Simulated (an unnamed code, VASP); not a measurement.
**Two plane-wave programs on LuH2**

```xyz
3
Lattice="0.0000 2.5165 2.5165 2.5165 0.0000 2.5165 2.5165 2.5165 0.0000" Properties=species:S:1:pos:R:3 pbc="T T T"
Lu    0.0000    0.0000    0.0000
H     1.2583    1.2583    1.2583
H     3.7748    3.7748    3.7748
```

Alike in both runs: task electric field gradients; functional PBE; k mesh 9 × 9 × 9; occupations fermi-dirac, width 0.01 eV; no spin polarisation.

|  | VASP | unnamed code |
| --- | --- | --- |
| version | VASP 6.6.1 | unnamed code |
| potentials or method | VASP PAW PBE potentials, release 64 (Lu, H) | PAW with the unnamed code's default frozen-core files, scalar-relativistic |
| plane-wave cutoff (eV) | 520 | 420 |
| valence electrons in the cell | 27 | 27 |

The unnamed code gave:

```
pressure (GPa)                                                 : -0.7
Vzz of the field gradient on the site that differs most (V/Å²) : 0.0
```

What did VASP give for the same quantities?

Pressure (GPa): -0.4; Vzz of the field gradient on the site that differs most (V/Å²): 0.0.

The unnamed code warned: «gradients_without_spin_orbit».

The runs have no spin-orbit coupling, so splittings on Lu are missing.
